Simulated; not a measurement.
# ScTe (P6_3/mmc) as a metal

```
Sc Te
1.0
     4.03578    0.00000    0.00000
    -2.01789    3.49509    0.00000
     0.00000    0.00000    6.96756
Sc Te
2 2
Direct
  0.00000 0.00000 0.00000
  0.00000 0.00000 0.50000
  0.33333 0.66667 0.25000
  0.66667 0.33333 0.75000
```

Computed, not measured; unless marked otherwise by PBEsol, all-electron LAPW, scalar-relativistic. k mesh 10×10×6, fine mesh 12×12×8, Fermi-Dirac smearing of 0.100 eV, basis error target 1 meV/atom. The cell was relaxed by PAW under this functional.

Levels and slopes are solved on a 12×12×8 mesh, and each state is taken as quadratic over its cell.

Problem. What is the density of states at the Fermi level, and which bare Sommerfeld coefficient follows?

Solution. N(E_F) = 0.803 states/eV/atom (both spins), so γ = (π²/3) k_B² N(E_F) = 1.89 mJ/(mol-atom K²) without electron-phonon or spin-fluctuation enhancement.

Problem. What Drude plasma energy and σ/τ do the band velocities give?

Solution. (ħω_p,α)² = (e²/ε₀VN_k) Σ_nkσ (∂E/∂k_α)² δ(E − E_F) gives ħω_p = (3.08, 3.08, 3.75) eV along x, y, z, and σ/τ = ε₀ω_p² = 1.94×10²⁰ Ω⁻¹m⁻¹s⁻¹ along x. Weighted by the density of states, the mean Fermi speed is 0.334×10⁶ m/s; the surface has an area of 8.91 Å⁻² for each spin direction.

Problem. Which bands cross the Fermi level, and what do they carry?

Solution. 

```csv
band,filled part,N (states/eV/cell),speed (10⁶ m/s),5th to 95th percentile,area (Å⁻²),filling
1,0.83,1.43,0.377,0.12 to 0.64,4.46,partly filled
2,0.17,1.79,0.3,0.14 to 0.42,4.45,partly filled
```

Problem. Map the plane k₃ = 0 of the mesh: how many bands lie under the Fermi level at each point, counted from the least on the plane?

Solution. k₁ runs to the right and k₂ upwards, each from −½ to ½ with 0 in the middle (the axes needn't be at right angles):
```
111111111001
111111111000
111111111100
111111111111
111111111111
111111111111
111111111111
111111111111
100111111111
100011111111
110011111111
111111111111
```

Problem. On PAW files the program sums the optical response inside the mesh cells, interband lines and its own Drude term. Where does ε₁ rise through zero (a sharp plasmon if ε₂ is small there), and how much light is reflected?

Solution. 

| Item | Value |
| --- | --- |
| Fine mesh | 12, 12, 8 |
| Window top | 25 eV |
| Line width | 0.15 eV |
| Drude damping | 0.05 eV |
| ε₁ rises through zero at x | 1.46, 16.12 eV |
| ε₂ there x | 11.15, 0.22 |
| ε₁ rises through zero at z | 1.34, 1.84, 16.31 eV |
| ε₂ there z | 14.99, 9.67, 0.18 |
| Plasma energy (x, y, z) | 2.971, 2.971, 3.78 eV |
| Reflectivity at 1 eV, x-polarised | 0.5686 |
| Reflectivity at 2 eV, x-polarised | 0.3102 |
| Reflectivity at 3 eV, x-polarised | 0.3163 |

The plasma energy here is the program's own sum at the run's smearing; it differs from the value above by up to 4 %, through mesh and smearing.

Problem. What does PAW give for the same cell?

Solution. N(E_F) = 0.803 states/eV/atom and ħω_p,x = 3.08 eV.

Known limits: these sums move with the mesh, by several per cent and more for small sheets; frozen-core PAW files fitted under PBE, their cores solved anew for the functional of the run.

Cost: of two timed runs behind this (PBEsol band structure; inputs of 4 atoms), the shorter needed 3.6 min of wall time and the longer 4.5 min, on 2 threads of Arm Neoverse V2. Launch command: `dft run input.yaml --threads 2 --pin off --max-ram 6144MiB --backend cpu --events-out ev --progress --plain --runs-dir out`. The hosts were shared, and the program was a development build.
